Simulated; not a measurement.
# CuPt: the cell at several levels of theory, part 2 of 2

Plane waves. Earlier steps stand in the parts before.

## 3. Relaxation with r2SCAN

It starts from the cell of step 2.

The input, input.yaml:

```yaml
crystal:
  lattice:
    - [1.3671496136, 0.7893241975, 4.3290408416]
    - [-1.3671496136, 0.7893241975, 4.3290408416]
    - [0.0, -1.5786483949, 4.3290408416]
  atoms:
    - { symbol: Cu, position: [0.0, 0.0, 0.0] }
    - { symbol: Pt, position: [0.5, 0.5, 0.5] }
kpoints:
  mp_grid: { grid: [10, 10, 10] }
hamiltonian:
  xc: r2scan
scf:
  occupations: { method: fermi_dirac, width: 0.02 }
relax:
  f_tol: 0.005
  cell: {}
```

Started as:

```sh
$ dft run input.yaml --threads 1 --pin off --max-ram 2304MiB --backend cpu --events-out ev --progress --plain --runs-dir out
```

Log:

```text
Warning: RAYON_NUM_THREADS=1 ignored (pool sized by the plan → 1); use --threads N
basis.fft_grid_basis auto: the FFT boxes are laid along the combinations [[1, 0, -1], [0, 1, -1], [0, 0, 1]] of the cell's own vectors, 2.734, 2.734 and 4.608 Å long. The dense box has 20×20×36 points. Along the cell's own vectors, as sized, it would have 36×36×36, 3.24 times as many. Of the 12 symmetry operations that the crystal satisfies within crystal.symmetry.tolerance (time reversal apart; of a slab, those that keep its plane) the dense box along the cell's own vectors carries 12, and the one as laid loses 8 of those. basis.fft_grid_basis: typed keeps the cell's own vectors: state it where this run's energies or levels are differenced outside the engine with another run's, or held beside a run that keeps those vectors.
Engine: dft, x86_64-unknown-linux-gnu
Pseudopotentials: kind: paw
Pseudopotential: Cu, paw, valence charge 19, recommended cutoff 500 eV (meta_gga), Cu.paw
Pseudopotential: Pt, paw, valence charge 18, recommended cutoff 500 eV (meta_gga), Pt.paw
Functional definition: r2SCAN
  parameter k0 = 0.174
  parameter k1 = 0.065
  parameter a1 = 4.9479
  exchange = r2scan_x(k0 = k0, k1 = k1, a1 = a1)
  correlation = r2scan_c
Crystal: 2 atoms, lattice volume = 28.029 Å³
Basis set: ecut = 500 eV, 693 PW (Γ), FFT grids on a1−a3, a2−a3, a3, exchange–correlation on 80×80×144 points (64 copies of the dense FFT grid, shifted against one another)
Bands: 23, of which v1, the nominal top of the filled ones, is band 19 counted from 1 (18 counted from 0)
Symmetry: 12 space group operations
Space group: R-3m (ITA 166), of the structure as read, at distance tolerance 3.0e-5 Å
k-points: 116 of 1000
Non-local potential: Cu, projectors of the file, l = 0: 3, l = 1: 2, l = 2: 3, l = 3: 1
Non-local potential: Pt, projectors of the file, l = 0: 3, l = 1: 2, l = 2: 2, l = 3: 1
PAW form: soft (Blöchl's): semilocal exchange-correlation on the pseudo side does not see the compensation charge
PAW frozen core: Cu, regenerated for the run's functional (the file was generated under x = pbe(κ = 0.804, μ = 0.2195149727645171), c = pbe(β = 0.06672455060314922))
PAW frozen core: Pt, regenerated for the run's functional (the file was generated under x = pbe(κ = 0.804, μ = 0.2195149727645171), c = pbe(β = 0.06672455060314922))
PAW one-centre angular grid: Cu, 590 points (default); XC on 160 Gauss nodes
PAW one-centre angular grid: Pt, 590 points (default); XC on 160 Gauss nodes
Initial density: superposition of atomic densities (neutral atoms: chi_scale 0, normalization atom), corrected by the library's trained network
Initial wavefunctions: pseudopotential atomic-orbital guess
Functional: x = r2scan, c = r2scan; τ floored in thin density (d = 2e-4 eV/Å³)
SCF iter   1: F=—  HF=-19168.391651 eV  |F-HF|=—  |Δ(HF+E_count)|=         —  Δρ=3.71e-2  dr2=2.30e-1  dr2_τ=1.27e-2  ethr=1.77e-3  ⟨swp⟩=5.3  Hψ=10656  notcnv=0
preconditioner: auto → none  [insulator: Δε(μ)=0.049 eV  Ē_g=11.102 eV  σ=0.020 eV  W_gap=0.51  n_scr=14 (ndim 8)  ℏωp=32.1 eV  f_vac=0.000  D(μ)=1.22/eV (n_scr^D=8)  ε∞_Penn≈9.4]
SCF iter   2: F=—  HF=-19168.505165 eV  |F-HF|=—  |Δ(HF+E_count)|=   1.14e-1  Δρ=7.03e-2  dr2=1.15e0  dr2_τ=1.34e-2  ethr=6.20e-4  ⟨swp⟩=2.6  Hψ=6191  notcnv=0  defer=36  recentre
SCF iter   3: F=—  HF=-19168.371572 eV  |F-HF|=—  |Δ(HF+E_count)|=   1.34e-1  Δρ=1.99e-2  dr2=8.22e-2  dr2_τ=3.21e-3  ethr=6.20e-4  ⟨swp⟩=2.2  Hψ=5003  notcnv=0  defer=37
SCF iter   4: F=—  HF=-19168.362746 eV  |F-HF|=—  |Δ(HF+E_count)|=   8.83e-3  Δρ=6.33e-3  dr2=7.28e-3  dr2_τ=7.16e-5  ethr=2.22e-4  ⟨swp⟩=2.0  Hψ=3776  notcnv=0  defer=36
SCF iter   5: F=—  HF=-19168.363047 eV  |F-HF|=—  |Δ(HF+E_count)|=   3.00e-4  Δρ=4.97e-3  dr2=5.72e-3  dr2_τ=8.17e-5  ethr=1.97e-5  ⟨swp⟩=2.1  Hψ=4205  notcnv=0  defer=36
SCF iter   6: F=—  HF=-19168.362348 eV  |F-HF|=—  |Δ(HF+E_count)|=   6.98e-4  Δρ=1.81e-3  dr2=7.10e-4  dr2_τ=6.13e-6  ethr=1.55e-5  ⟨swp⟩=1.9  Hψ=3270  notcnv=0  defer=36
SCF iter   7: F=—  HF=-19168.362255 eV  |F-HF|=—  |Δ(HF+E_count)|=   9.35e-5  Δρ=4.32e-4  dr2=4.14e-5  dr2_τ=3.21e-7  ethr=1.92e-6  ⟨swp⟩=1.1  Hψ=2643  notcnv=0  defer=36
SCF iter   8: F=—  HF=-19168.362255 eV  |F-HF|=—  |Δ(HF+E_count)|=   1.97e-7  Δρ=3.25e-5  dr2=1.94e-7  dr2_τ=2.87e-9  ethr=1.12e-7  ⟨swp⟩=1.9  Hψ=3052  notcnv=0  defer=36
SCF iter   9: F=-19168.362255 eV  HF=-19168.362255 eV  |F-HF|=7.00e-9  |Δ(HF+E_count)|=   2.62e-8  Δρ=5.69e-6  dr2=9.16e-9  dr2_τ=3.30e-10  ethr=2.70e-10  ⟨swp⟩=4.2  Hψ=9231  notcnv=0
SCF 1 converged in 9 iterations: F = -19168.362255 eV  dr2 = 9.16e-9
relax step   1: F+E_penalty+E_count = -19168.36225455 eV  Δ(F+E_penalty+E_count) = +0.000e0 eV  max|allowed force component| = 4.570e-29 eV/Å  Δτ_max = 0.0000 Å  P = -5.757 GPa  Ω = 28.029 Å³  (9 SCF iters, dr2 threshold 1.00e-7 eV, accepted)
Crystal: 2 atoms, lattice volume = 26.861 Å³
Basis set: ecut = 500 eV, 669 PW (Γ), FFT grids on a1−a3, a2−a3, a3, exchange–correlation on 80×80×144 points (64 copies of the dense FFT grid, shifted against one another)
Initial density: handed on by an earlier stage of this run
Initial wavefunctions: those handed on with the density
iter 1 solved again at ethr=6.47e-5 eV; its pass at ethr=3.10e-3 eV (dr2=2.39e-2 eV) is discarded
SCF iter   1: F=—  HF=-19168.290249 eV  |F-HF|=—  |Δ(HF+E_count)|=         —  Δρ=9.27e-3  dr2=2.40e-2  dr2_τ=8.03e-2  ethr=6.47e-5  ⟨swp⟩=1.5  Hψ=13037  notcnv=0
automatic band count: iteration 1 solves 22 bands in place of 23: the levels show a gap, and the empty bands left out lie too high to hold charge; the band table lists the bands solved (type scf.n_extra_bands for more)
preconditioner: auto → Kerker (q_TF=auto, 2.878 Å⁻¹)  [metal: Δε(μ)=0.002 eV  Ē_g=9.873 eV  σ=0.020 eV  W_gap=0.02  n_scr=14 (ndim 8)  ℏωp=32.8 eV  f_vac=0.000  D(μ)=1.20/eV (n_scr^D=8)]
SCF iter   2: F=—  HF=-19168.374032 eV  |F-HF|=—  |Δ(HF+E_count)|=   8.38e-2  Δρ=5.17e-3  dr2=4.84e-3  dr2_τ=6.50e-4  ethr=6.47e-5  ⟨swp⟩=7.1  Hψ=8907  notcnv=0  defer=36
automatic band count: iteration 2 solves 23 bands in place of 22: the levels no longer show a gap clear of their residuals, so the SCF keeps every band
SCF iter   3: F=—  HF=-19168.373553 eV  |F-HF|=—  |Δ(HF+E_count)|=   4.80e-4  Δρ=2.48e-3  dr2=1.07e-3  dr2_τ=1.50e-4  ethr=1.31e-5  ⟨swp⟩=2.0  Hψ=4933  notcnv=0  defer=36
SCF iter   4: F=—  HF=-19168.373480 eV  |F-HF|=—  |Δ(HF+E_count)|=   7.24e-5  Δρ=1.05e-3  dr2=3.85e-4  dr2_τ=1.38e-5  ethr=2.90e-6  ⟨swp⟩=2.2  Hψ=3264  notcnv=0  defer=36
SCF iter   5: F=—  HF=-19168.373478 eV  |F-HF|=—  |Δ(HF+E_count)|=   1.97e-6  Δρ=4.01e-4  dr2=1.20e-4  dr2_τ=1.05e-6  ethr=1.04e-6  ⟨swp⟩=2.9  Hψ=4419  notcnv=0  defer=36
SCF iter   6: F=—  HF=-19168.373464 eV  |F-HF|=—  |Δ(HF+E_count)|=   1.45e-5  Δρ=2.27e-4  dr2=1.03e-5  dr2_τ=8.89e-8  ethr=3.25e-7  ⟨swp⟩=1.3  Hψ=2789  notcnv=0  defer=36
SCF iter   7: F=—  HF=-19168.373466 eV  |F-HF|=—  |Δ(HF+E_count)|=   1.74e-6  Δρ=1.04e-4  dr2=3.01e-6  dr2_τ=2.85e-7  ethr=2.78e-8  ⟨swp⟩=2.7  Hψ=4133  notcnv=0  defer=36
SCF iter   8: F=—  HF=-19168.373465 eV  |F-HF|=—  |Δ(HF+E_count)|=   4.59e-7  Δρ=2.17e-5  dr2=2.45e-7  dr2_τ=1.03e-8  ethr=8.13e-9  ⟨swp⟩=2.2  Hψ=3470  notcnv=0  defer=36
SCF iter   9: F=-19168.373465 eV  HF=-19168.373465 eV  |F-HF|=3.09e-10  |Δ(HF+E_count)|=   1.09e-8  Δρ=4.47e-6  dr2=5.01e-9  dr2_τ=4.65e-10  ethr=5.41e-10  ⟨swp⟩=4.0  Hψ=9030  notcnv=0
SCF 2 converged in 9 iterations: F = -19168.373465 eV  dr2 = 5.01e-9
relax step   2: F+E_penalty+E_count = -19168.37346505 eV  Δ(F+E_penalty+E_count) = -1.121e-2 eV  max|allowed force component| = 1.473e-28 eV/Å  Δτ_max = 0.0000 Å  P = +3.250 GPa  Ω = 26.861 Å³  energy of the carried Pulay correction = +6.768e-4 eV  (9 SCF iters, dr2 threshold 2.00e-7 eV, accepted)
Crystal: 2 atoms, lattice volume = 27.265 Å³
Basis set: ecut = 500 eV, 675 PW (Γ), FFT grids on a1−a3, a2−a3, a3, exchange–correlation on 80×80×144 points (64 copies of the dense FFT grid, shifted against one another)
iter 1 solved again at ethr=9.35e-6 eV; its pass at ethr=3.10e-3 eV (dr2=3.46e-3 eV) is discarded
SCF iter   1: F=—  HF=-19168.366111 eV  |F-HF|=—  |Δ(HF+E_count)|=         —  Δρ=3.52e-3  dr2=3.58e-3  dr2_τ=1.06e-2  ethr=9.35e-6  ⟨swp⟩=1.0  Hψ=13350  notcnv=0
preconditioner: auto → none  [insulator: Δε(μ)=0.057 eV  Ē_g=11.231 eV  σ=0.020 eV  W_gap=0.56  n_scr=14 (ndim 8)  ℏωp=32.6 eV  f_vac=0.000  D(μ)=1.02/eV (n_scr^D=2)  ε∞_Penn≈9.4]
SCF iter   2: F=—  HF=-19168.378498 eV  |F-HF|=—  |Δ(HF+E_count)|=   1.24e-2  Δρ=3.36e-3  dr2=3.79e-3  dr2_τ=5.21e-4  ethr=9.35e-6  ⟨swp⟩=2.1  Hψ=4838  notcnv=0
SCF iter   3: F=—  HF=-19168.377523 eV  |F-HF|=—  |Δ(HF+E_count)|=   9.75e-4  Δρ=1.06e-3  dr2=1.64e-4  dr2_τ=7.26e-6  ethr=9.35e-6  ⟨swp⟩=2.0  Hψ=4156  notcnv=0
SCF iter   4: F=—  HF=-19168.377485 eV  |F-HF|=—  |Δ(HF+E_count)|=   3.85e-5  Δρ=6.83e-4  dr2=1.40e-4  dr2_τ=1.01e-5  ethr=4.43e-7  ⟨swp⟩=2.1  Hψ=3997  notcnv=0
SCF iter   5: F=—  HF=-19168.377471 eV  |F-HF|=—  |Δ(HF+E_count)|=   1.35e-5  Δρ=2.00e-4  dr2=1.41e-5  dr2_τ=9.13e-7  ethr=3.77e-7  ⟨swp⟩=2.3  Hψ=3765  notcnv=0
SCF iter   6: F=—  HF=-19168.377471 eV  |F-HF|=—  |Δ(HF+E_count)|=   3.94e-8  Δρ=1.09e-4  dr2=2.00e-6  dr2_τ=2.31e-7  ethr=3.81e-8  ⟨swp⟩=2.0  Hψ=3873  notcnv=0
SCF iter   7: F=—  HF=-19168.377471 eV  |F-HF|=—  |Δ(HF+E_count)|=   2.12e-7  Δρ=8.06e-5  dr2=1.37e-6  dr2_τ=4.73e-8  ethr=5.40e-9  ⟨swp⟩=1.0  Hψ=2669  notcnv=0
SCF iter   8: F=—  HF=-19168.377471 eV  |F-HF|=—  |Δ(HF+E_count)|=   1.90e-7  Δρ=4.34e-5  dr2=4.37e-7  dr2_τ=1.49e-8  ethr=3.71e-9  ⟨swp⟩=1.0  Hψ=2668  notcnv=0
SCF iter   9: F=-19168.377471 eV  HF=-19168.377471 eV  |F-HF|=1.88e-8  |Δ(HF+E_count)|=   9.34e-8  Δρ=1.02e-5  dr2=2.54e-8  dr2_τ=7.57e-10  ethr=5.41e-10  ⟨swp⟩=4.0  Hψ=8994  notcnv=0
SCF 3 converged in 9 iterations: F = -19168.377471 eV  dr2 = 2.54e-8
relax step   3: F+E_penalty+E_count = -19168.37747106 eV  Δ(F+E_penalty+E_count) = -4.006e-3 eV  max|allowed force component| = 5.890e-29 eV/Å  Δτ_max = 0.0000 Å  P = -0.193 GPa  Ω = 27.265 Å³  energy of the carried Pulay correction = +4.345e-4 eV  (9 SCF iters, dr2 threshold 2.00e-7 eV, accepted)
Crystal: 2 atoms, lattice volume = 27.243 Å³
iter 1 solved again at ethr=3.37e-8 eV; its pass at ethr=3.10e-3 eV (dr2=1.25e-5 eV) is discarded
SCF iter   1: F=—  HF=-19168.377449 eV  |F-HF|=—  |Δ(HF+E_count)|=         —  Δρ=2.51e-4  dr2=1.33e-5  dr2_τ=1.08e-4  ethr=3.37e-8  ⟨swp⟩=3.7  Hψ=14503  notcnv=0
preconditioner: auto → Kerker (q_TF=auto, 2.871 Å⁻¹)  [metal: Δε(μ)=0.049 eV  Ē_g=11.231 eV  σ=0.020 eV  W_gap=0.48  n_scr=14 (ndim 8)  ℏωp=32.6 eV  f_vac=0.000  D(μ)=1.02/eV (n_scr^D=2)]
SCF iter   2: F=—  HF=-19168.377544 eV  |F-HF|=—  |Δ(HF+E_count)|=   9.48e-5  Δρ=1.09e-4  dr2=1.49e-6  dr2_τ=3.95e-7  ethr=3.37e-8  ⟨swp⟩=2.0  Hψ=4819  notcnv=0
SCF iter   3: F=—  HF=-19168.377543 eV  |F-HF|=—  |Δ(HF+E_count)|=   7.52e-8  Δρ=7.95e-5  dr2=8.79e-7  dr2_τ=7.46e-8  ethr=5.41e-10  ⟨swp⟩=4.8  Hψ=9345  notcnv=0
SCF iter   4: F=-19168.377543 eV  HF=-19168.377543 eV  |F-HF|=3.22e-8  |Δ(HF+E_count)|=   3.24e-8  Δρ=3.51e-5  dr2=1.28e-7  dr2_τ=1.59e-8  ethr=5.41e-10  ⟨swp⟩=3.0  Hψ=9572  notcnv=0
SCF 4 converged in 4 iterations: F = -19168.377543 eV  dr2 = 1.28e-7
relax step   4: F+E_penalty+E_count = -19168.37754348 eV  Δ(F+E_penalty+E_count) = -7.241e-5 eV  max|allowed force component| = 4.418e-29 eV/Å  Δτ_max = 0.0000 Å  P = -0.038 GPa  Ω = 27.243 Å³  energy of the carried Pulay correction = +4.450e-4 eV  (4 SCF iters, dr2 threshold 2.00e-7 eV, accepted)
Crystal: 2 atoms, lattice volume = 27.238 Å³
iter 1 solved again at ethr=3.78e-9 eV; its pass at ethr=3.10e-3 eV (dr2=1.40e-6 eV) is discarded
SCF iter   1: F=—  HF=-19168.377540 eV  |F-HF|=—  |Δ(HF+E_count)|=         —  Δρ=9.84e-5  dr2=1.38e-6  dr2_τ=1.20e-5  ethr=3.78e-9  ⟨swp⟩=3.5  Hψ=14431  notcnv=0
preconditioner: auto → Kerker (q_TF=auto, 2.871 Å⁻¹)  [metal: Δε(μ)=0.049 eV  Ē_g=11.233 eV  σ=0.020 eV  W_gap=0.48  n_scr=14 (ndim 8)  ℏωp=32.6 eV  f_vac=0.000  D(μ)=1.02/eV (n_scr^D=2)]
SCF iter   2: F=—  HF=-19168.377550 eV  |F-HF|=—  |Δ(HF+E_count)|=   1.03e-5  Δρ=5.12e-5  dr2=2.85e-7  dr2_τ=3.91e-8  ethr=3.74e-9  ⟨swp⟩=2.0  Hψ=4820  notcnv=0
SCF iter   3: F=—  HF=-19168.377550 eV  |F-HF|=—  |Δ(HF+E_count)|=   4.08e-8  Δρ=3.73e-5  dr2=1.56e-7  dr2_τ=1.47e-8  ethr=7.71e-10  ⟨swp⟩=2.0  Hψ=4032  notcnv=0
SCF iter   4: F=—  HF=-19168.377550 eV  |F-HF|=—  |Δ(HF+E_count)|=   3.02e-8  Δρ=1.66e-5  dr2=3.75e-8  dr2_τ=5.18e-9  ethr=4.22e-10  ⟨swp⟩=2.6  Hψ=3741  notcnv=0
SCF iter   5: F=-19168.377550 eV  HF=-19168.377550 eV  |F-HF|=1.17e-8  |Δ(HF+E_count)|=   2.35e-8  Δρ=8.51e-6  dr2=2.25e-8  dr2_τ=5.31e-10  ethr=9.11e-11  ⟨swp⟩=4.0  Hψ=8934  notcnv=0
SCF 5 converged in 5 iterations: F = -19168.377550 eV  dr2 = 2.25e-8
relax step   5: F+E_penalty+E_count = -19168.37755026 eV  Δ(F+E_penalty+E_count) = -6.785e-6 eV  max|allowed force component| = 5.890e-29 eV/Å  Δτ_max = 0.0000 Å  P = +0.002 GPa  Ω = 27.238 Å³  energy of the carried Pulay correction = +4.475e-4 eV  (5 SCF iters, dr2 threshold 3.37e-8 eV, accepted)
Initial wavefunctions: pseudopotential atomic-orbital guess (no wavefunctions were taken with the density)
iter 1 solved again at ethr=9.00e-9 eV; its pass at ethr=3.10e-3 eV (dr2=3.33e-6 eV) is discarded
SCF iter   1: F=—  HF=-19168.377160 eV  |F-HF|=—  |Δ(HF+E_count)|=         —  Δρ=6.73e-5  dr2=2.24e-7  dr2_τ=1.41e-6  ethr=9.00e-9  ⟨swp⟩=4.0  Hψ=19376  notcnv=0
preconditioner: auto → Kerker (q_TF=auto, 2.871 Å⁻¹)  [metal: Δε(μ)=0.049 eV  Ē_g=11.233 eV  σ=0.020 eV  W_gap=0.48  n_scr=14 (ndim 8)  ℏωp=32.6 eV  f_vac=0.000  D(μ)=1.03/eV (n_scr^D=2)]
SCF iter   2: F=—  HF=-19168.377160 eV  |F-HF|=—  |Δ(HF+E_count)|=   5.36e-7  Δρ=8.44e-5  dr2=1.03e-6  dr2_τ=6.03e-8  ethr=6.06e-10  ⟨swp⟩=2.0  Hψ=4823  notcnv=0
SCF iter   3: F=—  HF=-19168.377160 eV  |F-HF|=—  |Δ(HF+E_count)|=   1.41e-8  Δρ=2.40e-5  dr2=4.76e-8  dr2_τ=3.05e-8  ethr=6.06e-10  ⟨swp⟩=2.0  Hψ=4821  notcnv=0
SCF iter   4: F=—  HF=-19168.377160 eV  |F-HF|=—  |Δ(HF+E_count)|=   4.04e-8  Δρ=5.92e-6  dr2=4.80e-9  dr2_τ=2.58e-10  ethr=1.29e-10  ⟨swp⟩=2.0  Hψ=4823  notcnv=0
SCF iter   5: F=—  HF=-19168.377160 eV  |F-HF|=—  |Δ(HF+E_count)|=   1.70e-8  Δρ=4.13e-6  dr2=3.67e-9  dr2_τ=1.33e-10  ethr=1.30e-11  ⟨swp⟩=2.0  Hψ=4829  notcnv=0
SCF iter   6: F=—  HF=-19168.377160 eV  |F-HF|=—  |Δ(HF+E_count)|=  3.02e-10  Δρ=6.97e-7  dr2=1.97e-10  dr2_τ=2.45e-11  ethr=9.92e-12  ⟨swp⟩=2.0  Hψ=3767  notcnv=0
SCF iter   7: F=—  HF=-19168.377160 eV  |F-HF|=—  |Δ(HF+E_count)|=  5.09e-11  Δρ=2.48e-7  dr2=2.61e-11  dr2_τ=1.12e-12  ethr=1.00e-12  ⟨swp⟩=1.8  Hψ=3630  notcnv=0
SCF iter   8: F=-19168.377160 eV  HF=-19168.377160 eV  |F-HF|=1.09e-11  |Δ(HF+E_count)|=  1.09e-11  Δρ=6.60e-8  dr2=8.13e-13  dr2_τ=1.12e-13  ethr=1.00e-12  ⟨swp⟩=5.0  Hψ=11133  notcnv=0
SCF 6 converged in 8 iterations: F = -19168.377160 eV  dr2 = 8.13e-13
relax step   6: F+E_penalty+E_count = -19168.37716041 eV  Δ(F+E_penalty+E_count) = +3.899e-4 eV  max|allowed force component| = 4.207e-29 eV/Å  Δτ_max = 0.0000 Å  P = -0.018 GPa  Ω = 27.238 Å³  stress off target by 2.25e-2 GPa  SCF on the basis re-selected at this cell (its energy is not comparable with the rows above)  (8 SCF iters)
basis re-selected at this cell: Δ(F+E_penalty+E_count) = +3.899e-4 eV, ΔP = -0.019 GPa vs the last step (what re-selecting the basis moved, of the pressure what is left beyond the Pulay correction that the steps carried, after the strain that the cell walked since its last selection, with what the two solves' SCF thresholds leave and, on support functions, any second-order correction that the steps lacked; it is no measure of the basis error at this ecutwfc). This SCF's stress stands 2.25e-2 GPa from its target on what of the cell is left free (relax.cell.stress_tol is 5.00e-2 GPa) and its largest allowed force component is 4.21e-29 eV/Å (relax.f_tol is 5.00e-3 eV/Å): within both
SCF converged after 8 iterations
Free energy (F): -19168.377160 eV
Harris-Foulkes:  -19168.377160 eV  (|F-HF|=1.09e-11)
Internal energy: -19168.375740 eV  (E = F + TS)
E sigma→0 (E₀):  -19168.376450 eV
Entropy (-TS):   -0.001420 eV (-0.710 meV/atom)
Fermi energy:    19.847570 eV
--- Per-component energies (eV) ---
  E_band       = -521.900251
  E_kinetic    = 938.540873
  E_local      = -5667.420818  (includes V_loc(G=0)·N_el)
  E_nonlocal   = 601.598848
  E_hartree    = 2416.790218
  E_xc         = -333.937821
  E_vxc        = -462.049083  (∫ρ·V_xc dr)
  E_paw        = -11162.098067  (= ΣΔE_a)
  E_vpaw       = -796.573368  (= ΣTr[D̂ρ^β])
  E_aug_tail   = 0.000306  (compensation charges beyond the density's cutoff)
  E_vtau       = 30.422575  (kinetic-family band-sum trace: ∫τ·v_τ [+ j·A + Jᵃ·Aᵃ] dr)
  E_ewald      = -5961.316677
  E_core_change = -0.532602  (= ΣΔE_core)
  E_smearing   = -0.001420  (= −TS)
  E_closure    = -0.000000  (closes the sum)
  Σ components = -19168.377160   (vs F -19168.377160, Δ=0.00e0)
--- Forces (eV/Å), atoms counted from 1 ---
  atom   1  Cu    -0.00000000     0.00000000    -0.00000000
  atom   2  Pt     0.00000000     0.00000000    -0.00000000
  max |Σ_I F_I| component: 1.85e-28 eV/Å
--- Stress (GPa, compression-positive) ---
       -0.015313       0.000000       0.000000
        0.000000      -0.015313      -0.000000
       -0.000000      -0.000000      -0.022486
  P = ⅓ Tr σ = -0.0177 GPa (-0.177 kbar)
--- Relaxed structure (5 steps of the walk, 5 accepted, 1 SCFs on fresh bases) ---
  F+E_penalty+E_count = -19168.37716041 eV   max|allowed force component| = 4.207e-29 eV/Å   (the final SCF, on the basis selected at the relaxed cell)
  cell:  # Å, volume = 27.2378 Å³
    - [1.3565270140716128, 0.7831912367536957, 4.2729100228422]
    - [-1.3565270140716128, 0.7831912367536957, 4.2729100228422]
    - [-8.470913230564217e-33, -1.5663824734580398, 4.272910022851246]
  atoms:
    - { symbol: Cu, position: [1.1183435912081136e-34, -5.251621714781689e-35, 2.9659070987436616e-35] }
    - { symbol: Pt, position: [0.49999999999999994, 0.49999999999999994, 0.49999999999999994] }
```

Run time: 30 s. Hardware: 1 thread of Intel Xeon Platinum 8375C at 2.90GHz (Ice Lake), shared host; peak memory 0.62 GiB.

The steps:

```tsv
step	energy change (meV/atom)	largest force (eV/Å)	pressure (GPa)	volume (Å³/atom)
1	0.0	0.0000	-5.76	14.015
2	-5.6	0.0000	3.25	13.430
3	-7.6	0.0000	-0.19	13.632
4	-7.6	0.0000	-0.04	13.622
5	-7.6	0.0000	0.00	13.619
6	-7.5	0.0000	-0.02	13.619
```

Step 6 solves the same cell on a plane-wave basis chosen anew, so the energy can jump there without a move.

The table lists every geometry solved, with passes on a fresh basis, whose energies don't compare exactly with the rows above.

```
                       before   after   change
                a (Å)   2.734   2.713  -0.78 %
                c (Å)  12.987  12.819  -1.30 %
     volume (Å³/atom)  14.015  13.619  -2.82 %
shortest distance (Å)   2.679   2.649  -1.12 %
          space group    R-3m    R-3m     same
```

## 4. All levels compared

The summary covers parts 1 to 2.

```
 level  a (Å)   c (Å)  volume (Å³/atom)  space group  SCF geometries
   PBE  2.734  12.987            14.015         R-3m               6
r2SCAN  2.713  12.819            13.619         R-3m               6
```

In words: The first relaxation changed the volume by +2.7 % from the start. r2SCAN gives the smallest cell and PBE the largest; they differ by 2.9 % in volume, a mean of 1.0 % in length.
